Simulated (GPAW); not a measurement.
# KIO3 (R3m) in GPAW: convergence with bands over the usual count

Aim: find how far bands over the usual count must go before the results for KIO3 settle, at PBE. This setting moves, with any that are tied to it; all else stays.

Everything below comes from runs of GPAW 26.7.0. Logs are shortened: lines on timing, memory, paths and dates and some standing lists are left out, and cuts for length are marked. The log counts tension as positive stress, the text compression.

### 1 Starting point

Symmetry: R3m, No. 160, trigonal system. The conventional cell has a = 6.340 Å, b = 6.340 Å, c = 7.924 Å, α = 90.00°, β = 90.00°, γ = 120.00°. I (site symmetry 3m) is surrounded by 3 O at 1.79 Å. K (site symmetry 3m) is surrounded by 9 O at 3.01 to 3.21 Å. Around O (site symmetry m) lie 1 I at 1.79 Å.

### 2 With bands over the usual count 0.72

Input file run.py:

```python
from ase.dft.bandgap import bandgap
from ase.io import read, write
from ase.units import GPa
from gpaw import GPAW, PW

atoms = read('POSCAR')

calc = GPAW(mode=PW(800),
            xc='PBE',
            kpts={'size': (4, 4, 4), 'gamma': True},
            occupations={'name': 'fermi-dirac', 'width': 0.05},
            nbands=22,
            convergence={'density': 1e-05, 'energy': 1e-05},
            maxiter=100,
            txt='gpaw.txt')
atoms.calc = calc
energy = atoms.get_potential_energy()
forces = atoms.get_forces()
stress = atoms.get_stress()
calc.write('gs.gpw')
write('result.traj', atoms)
print(f'Energy: {energy:.6f} eV')
print('Forces (eV/A):')
print(forces.round(4))
print('Stress (GPa):', (stress / GPa).round(3))
print('Fermi level:', round(calc.get_fermi_level(), 4), 'eV')
print(f'Gap: {bandgap(calc)[0]:.4f} eV, direct: {bandgap(calc, direct=True)[0]:.4f} eV')
```

Input file POSCAR:

```
KIO3
1.0
    3.1698000000      1.8300848833      2.6414000000
   -3.1698000000      1.8300848833      2.6414000000
    0.0000000000     -3.6601697666      2.6414000000
I K O
1 1 3
Direct
    0.5000000000      0.5000000000      0.5000000000
    0.0093000000      0.0093000000      0.0093000000
    0.1072000000      0.5442000000      0.5442000000
    0.5442000000      0.5442000000      0.1072000000
    0.5442000000      0.1072000000      0.5442000000
```

Potentials or basis: GPAW PAW data sets (gpaw-data 1.2.1), pw.

On the command line:

```console
OMP_NUM_THREADS=1 python run.py
```

gpaw.txt:

```text
__  _  _
 | _ |_)|_||  |
 |__||  | ||/\| - 26.7.0

Input parameters:
  mode=PW(ecut=800.0),
  convergence={'density': 1e-05, 'energy': 1e-05},
  kpts=MonkhorstPack(size=(4, 4, 4), gamma=True),
  maxiter=100,
  nbands=22,
  occupations=Occupations(name='fermi-dirac', width=0.05),
  xc=XC(name='PBE')

Diagonalizing LCAO Hamiltonian
Converting LCAO to pw mode

           IO
       O      O

           K

Atoms  # Å, Bohr magnetons
|   | symbol |         x |         y |        z |    initial magnetic moments |
|---|--------|-----------|-----------|----------|-----------------------------|
| 0 |      I |  0.000000 |  0.000000 | 3.962100 | ( 0.0000,  0.0000,  0.0000) |
| 1 |      K |  0.000000 | -0.000000 | 0.073695 | ( 0.0000,  0.0000,  0.0000) |
| 2 |      O | -1.385203 | -0.799747 | 3.158058 | ( 0.0000,  0.0000,  0.0000) |
| 3 |      O |  0.000000 |  1.599494 | 3.158058 | ( 0.0000,  0.0000,  0.0000) |
| 4 |      O |  1.385203 | -0.799747 | 3.158058 | ( 0.0000,  0.0000,  0.0000) |

Unit cell  # Å
| periodic |         x |         y |        z |  lengths |    angles |
|----------|-----------|-----------|----------|----------|-----------|
|      yes |  3.169800 |  1.830085 | 2.641400 | 4.513739 | 89.216567 |
|      yes | -3.169800 |  1.830085 | 2.641400 | 4.513739 | 89.216567 |
|      yes |  0.000000 | -3.660170 | 2.641400 | 4.513739 | 89.216567 |

Number of symmetries: 6
Symmetry operations  # r_c * U_cc + t_c -> r_c
|   | kind |            matrix            |
|---|------|------------------------------|
| 0 |  E   |  1, 0, 0,  0, 1, 0,  0, 0, 1 |
| 1 |  σ   |  1, 0, 0,  0, 0, 1,  0, 1, 0 |
| 2 |  σ   |  0, 1, 0,  1, 0, 0,  0, 0, 1 |
| 3 |  C3  |  0, 1, 0,  0, 0, 1,  1, 0, 0 |
| 4 |  C3  |  0, 0, 1,  1, 0, 0,  0, 1, 0 |
| 5 |  σ   |  0, 0, 1,  0, 1, 0,  1, 0, 0 |

BZ-sampling:
  Number of BZ points: 64
  Number of IBZ points: 13

  Monkhorst-Pack size: [4, 4, 4]
  Monkhorst-Pack shift: [0.125, 0.125, 0.125]

K-points  # in reciprocal-cell coordinates
|     |                                coordinates |     weight |
|-----|--------------------------------------------|------------|
|   0 | (  0.00000000,   0.00000000,   0.00000000) | 0.01562500 |
|   1 | (  0.25000000,   0.00000000,  -0.25000000) | 0.09375000 |
|   2 | (  0.25000000,   0.00000000,   0.00000000) | 0.09375000 |
|   3 | (  0.25000000,   0.25000000,  -0.25000000) | 0.09375000 |
|   4 | (  0.25000000,   0.25000000,   0.00000000) | 0.09375000 |
|   5 | (  0.25000000,   0.25000000,   0.25000000) | 0.03125000 |
|   6 | (  0.50000000,   0.00000000,   0.00000000) | 0.04687500 |
|   7 | (  0.50000000,   0.25000000,  -0.25000000) | 0.09375000 |
|   8 | (  0.50000000,   0.25000000,   0.00000000) | 0.18750000 |
|   9 | (  0.50000000,   0.25000000,   0.25000000) | 0.09375000 |
| ... |                                            |            |
|  12 | (  0.50000000,   0.50000000,   0.50000000) | 0.01562500 |

Plane wave coefficients: 4765
Cutoff: 800.0 eV

Spin-components: 1 (collinear spins)
Bands:           22
Projectors:      25
Spin-degeneracy: 2
Datatype:        complex128

Parallelization:
  kpt:    1
  domain: 1
  band:   1

Density:
  Valence electrons: 34.0
  Components: 1
  Grid points: [30 30 30]
  Charge: 0.0  # |e|

Potential:
  Grid points: [30 30 30]

species:
  I:
    name:    Iodine
    Z:       53.0
    valence: 7
    core:    46
    charge:  0.0  # [|e|]
    compensation charges:
      type: gauss
      rc: 0.37  # [Å]
      lmax: 2
    cutoffs:
      filter: 2.06  # [Å]
      core: 2.90  # [Å]
    projectors
    | kind |    occ | energy [eV] | rcut [Å] |
    |------|--------|-------------|----------|
    |   5s |  2.000 |     -17.382 |    1.164 |
    |   5p |  5.000 |      -7.088 |    1.164 |
    |    s |        |       9.829 |    1.164 |
    |    p |        |      20.123 |    1.164 |
    |    d |        |       0.000 |    1.164 |

    Using partial waves for I as LCAO basis

  K:
    name:    Potassium
    Z:       19.0
    valence: 9
    core:    10
    charge:  0.0  # [|e|]
    compensation charges:
      type: gauss
      rc: 0.35  # [Å]
      lmax: 2
    cutoffs:
      filter: 1.91  # [Å]
      core: 1.27  # [Å]
    projectors
    | kind |    occ | energy [eV] | rcut [Å] |
    |------|--------|-------------|----------|
    |   3s |  2.000 |     -35.338 |    1.122 |
    |   4s |  1.000 |      -2.319 |    1.122 |
    |   3p |  6.000 |     -18.813 |    1.106 |
    |    p |        |       8.398 |    1.106 |
    |    d |        |       0.000 |    0.937 |

    Using partial waves for K as LCAO basis

  O:
    name:    Oxygen
    Z:       8.0
    valence: 6
    core:    2
    charge:  0.0  # [|e|]
    compensation charges:
      type: gauss
      rc: 0.21  # [Å]
      lmax: 2
    cutoffs:
      filter: 1.17  # [Å]
      core: 0.83  # [Å]
    projectors
    | kind |    occ | energy [eV] | rcut [Å] |
    |------|--------|-------------|----------|
    |   2s |  2.000 |     -23.961 |    0.688 |
    |   2p |  4.000 |      -9.029 |    0.598 |
    |    s |        |       3.251 |    0.688 |
    |    p |        |      18.182 |    0.598 |
    |    d |        |       0.000 |    0.619 |

    Using partial waves for O as LCAO basis

Reference energy: -216045.605788  # eV

eigensolver:
  PPCG
  Converge bands: occupied
  niter=2

density mixing:
  MSR1-Mixer
  Pratt-step length: 0.05
  Maximum mixing coefficient: 0.75
  Old densities: 10
  SVD Regularization: 0.005
  Good broyden scale: 1.0
  Trust region scale: 1.0
  Backstep threshold: 4.0
  History deletion threshold: 6.0
  Fourier metric: weight=20.0, sigma=0.015

occupation numbers:
  Fermi-Dirac:
    width: 0.0500  # eV

poisson solver:
  ecut: 6400.0  # eV

xc functional:
  name: PBE with 2 nearest neighbor stencil

convergence criteria:
- Maximum integral of absolute [dens]ity change: 1e-05 electrons / valence electron
- Maximum [total energy] change in last 3 cyles: 1e-05 eV / valence electron
- Maximum integral of absolute [eigenst]ate change: 4e-08 eV^2 / valence electron
maximum number of iterations: 100

SCF iterations
|iter     | |      energy | eigst |  dens |
|---------|-|-------------|-------|-------|
|iter:   1| |  -27.692826 | +0.08 |       |
|iter:   2| |  -26.089213 | -1.44 | -0.79 |
|iter:   3| |  -21.946596 | -0.65 | -0.85 |
|iter:   4| |  -21.920533 | -2.38 | -1.43 |
|iter:   5| |  -21.915958 | -3.23 | -1.70 |
|iter:   6| |  -21.916360 | -4.35 | -2.60 |
|iter:   7| |  -21.916411 | -5.62 | -3.15 |
|iter:   8| |  -21.916418c| -6.69 | -3.66 |
|iter:   9| |  -21.916418c| -7.73c| -4.27 |
|iter:  10| |  -21.916419c| -7.90c| -4.93 |
|iter:  11| |  -21.916419c| -8.57c| -5.53c|

Converged in 11 steps
Energy contributions relative to reference atoms: (reference = -216045.605788)

Energy contributions:
  Kinetic:          36.532522
  Coulomb:         -29.112690
  Zero:              0.227456
  External:          0.000000
  Xc:              -29.563707
  Entropy:          -0.000000
  Spinorbit:         0.000000
  ----------------------------
  Free energy:     -21.916419
  Extrapolated:    -21.916419

dipole moment: (-0.000000, -0.000000, -31.735742)  # |e|*Ang

Fermi level: 4.895
Eigenvalues  # (at kpt = [0.000, 0.000, 0.000])
| band index |      eig [eV] | occ [0-2] |
|------------|---------------|-----------|
|          0 |       -25.493 |     2.000 |
|        ... |               |           |
|          9 |        -3.321 |     2.000 |
|         10 |        -3.045 |     2.000 |
|         11 |         1.088 |     2.000 |
|         12 |         1.088 |     2.000 |
|         13 |         1.366 |     2.000 |
|         14 |         1.366 |     2.000 |
|         15 |         1.496 |     2.000 |
|         16 |         1.645 |     2.000 |
|         17 |         7.814 |     0.000 |
|         18 |         9.908 |     0.000 |
|         19 |         9.908 |     0.000 |
|         20 |        10.295 |     0.000 |
|         21 |        10.341 |     0.000 |

Gap: 2.966 eV
Transition (v -> c):
  (s=0, k=12, n=16, [0.50, 0.50, 0.50]) -> (s=0, k=12, n=17, [0.50, 0.50, 0.50])
No difference between direct/indirect transitions

Forces  # eV/Ang
|        x |        y |        z |
|----------|----------|----------|
| -0.00000 |  0.00000 |  4.40161 |  # I    0
| -0.00000 |  0.00000 | -0.10289 |  # K    1
| -2.29342 | -1.32411 | -1.43196 |  # O    2
| -0.00000 |  2.64822 | -1.43196 |  # O    3
|  2.29342 | -1.32411 | -1.43196 |  # O    4

Stress tensor  # eV/Ang^3
|         x |         y |         z |
|-----------|-----------|-----------|
| -0.073105 | -0.000000 |  0.000000 |
| -0.000000 | -0.073105 | -0.000000 |
|  0.000000 | -0.000000 | -0.044791 |

# Writing to gs.gpw (mode='')
```

Wall time 30 s (1 thread of Arm Neoverse V1, shared host); peak memory 0.21 GiB.

Results:

- Free energy: -21.9164 eV
- Pressure: 10.2 GPa
- Largest force: 4.402 eV/Å
- Band gap on the k mesh: 2.97 eV, direct

### 3 With bands over the usual count 0.8

run.py, as its differences from that of step 2:

```diff
@@ -11,3 +11,3 @@
             occupations={'name': 'fermi-dirac', 'width': 0.05},
-            nbands=22,
+            nbands=25,
             convergence={'density': 1e-05, 'energy': 1e-05},
```

POSCAR is that of step 2.

Potentials or basis: GPAW PAW data sets (gpaw-data 1.2.1), pw.

On the command line:

```console
OMP_NUM_THREADS=1 python run.py
```

It took 32 s on 1 thread of Arm Neoverse V1, shared host; peak memory 0.21 GiB.

Results (log left out):

* Free energy: -21.9164 eV
* Pressure: 10.2 GPa
* Largest force: 4.402 eV/Å
* Band gap on the k mesh: 2.97 eV, direct

### 4 With bands over the usual count 0.9

run.py, as its differences from that of step 3:

```diff
@@ -11,3 +11,3 @@
             occupations={'name': 'fermi-dirac', 'width': 0.05},
-            nbands=25,
+            nbands=28,
             convergence={'density': 1e-05, 'energy': 1e-05},
```

POSCAR is that of step 3.

On the command line:

```console
OMP_NUM_THREADS=1 python run.py
```

Wall time 35 s (1 thread of Arm Neoverse V1, shared host); peak memory 0.22 GiB.

Results (log left out):

| Item | Value |
| --- | --- |
| Free energy | -21.9164 eV |
| Pressure | 10.2 GPa |
| Largest force | 4.402 eV/Å |
| Band gap on the k mesh | 2.97 eV, direct |

### 5 With bands over the usual count 1

run.py, as its differences from that of step 4:

```diff
@@ -11,3 +11,3 @@
             occupations={'name': 'fermi-dirac', 'width': 0.05},
-            nbands=28,
+            nbands=31,
             convergence={'density': 1e-05, 'energy': 1e-05},
```

POSCAR is that of step 4.

On the command line:

```console
OMP_NUM_THREADS=1 python run.py
```

It took 38 s on 1 thread of Arm Neoverse V1, shared host; peak memory 0.22 GiB.

The run converged. Its results:

```yaml
Free_energy: -21.9164 eV
Pressure: 10.2 GPa
Largest_force: 4.402 eV/Å
Band_gap_on_the_k_mesh: 2.97 eV, direct
```

### 6 With bands over the usual count 1.3

run.py, as its differences from that of step 5:

```diff
@@ -11,3 +11,3 @@
             occupations={'name': 'fermi-dirac', 'width': 0.05},
-            nbands=31,
+            nbands=40,
             convergence={'density': 1e-05, 'energy': 1e-05},
```

POSCAR is that of step 5.

Potentials or basis: GPAW PAW data sets (gpaw-data 1.2.1), pw.

On the command line:

```console
OMP_NUM_THREADS=1 python run.py
```

It took 50 s on 1 thread of Arm Neoverse V1, shared host; peak memory 0.23 GiB.

Results (log left out):

| Item | Value |
| --- | --- |
| Free energy | -21.9164 eV |
| Pressure | 10.2 GPa |
| Largest force | 4.402 eV/Å |
| Band gap on the k mesh | 2.97 eV, direct |

### 7 With bands over the usual count 1.7

run.py, as its differences from that of step 6:

```diff
@@ -11,3 +11,3 @@
             occupations={'name': 'fermi-dirac', 'width': 0.05},
-            nbands=40,
+            nbands=52,
             convergence={'density': 1e-05, 'energy': 1e-05},
```

POSCAR is that of step 6.

On the command line:

```console
OMP_NUM_THREADS=1 python run.py
```

Wall time 67 s (1 thread of Arm Neoverse V1, shared host); peak memory 0.24 GiB.

The run converged. Its results:

* Free energy: -21.9164 eV
* Pressure: 10.2 GPa
* Largest force: 4.402 eV/Å
* Band gap on the k mesh: 2.97 eV, direct

### 8 With bands over the usual count 2.5

run.py, as its differences from that of step 7:

```diff
@@ -11,3 +11,3 @@
             occupations={'name': 'fermi-dirac', 'width': 0.05},
-            nbands=52,
+            nbands=76,
             convergence={'density': 1e-05, 'energy': 1e-05},
```

POSCAR is that of step 7.

On the command line:

```console
OMP_NUM_THREADS=1 python run.py
```

Run time: 1.7 min. Hardware: 1 thread of Arm Neoverse V1, shared host; peak memory 0.27 GiB.

Results (log left out):

- Free energy: -21.9164 eV
- Pressure: 10.2 GPa
- Largest force: 4.402 eV/Å
- Band gap on the k mesh: 2.97 eV, direct

### 9 The series at a glance

| bands over the usual count | energy less the tightest run, at zero smearing (meV/atom) | SCF cycles | CPU time (s) | peak memory (GiB) |
| --- | --- | --- | --- | --- |
| 0.72 | 0.00 | 11 | 30 | 0.21 |
| 0.8 | 0.00 | 10 | 32 | 0.21 |
| 0.9 | 0.00 | 10 | 35 | 0.22 |
| 1 | 0.00 | 10 | 38 | 0.22 |
| 1.3 | 0.00 | 10 | 50 | 0.23 |
| 1.7 | 0.00 | 11 | 67 | 0.24 |
| 2.5 | 0.00 | 11 | 100 | 0.27 |

Against the tightest run, the energy stays within 1 meV/atom from 0.72 on. The tightest run that finished is the yardstick and may itself not be fully converged.

Caveats: spin-orbit coupling is left out, which moves the levels of the heavy elements; forces of over 1 eV/Å show positions far from the minimum, so gaps and moduli don't describe the material at rest.
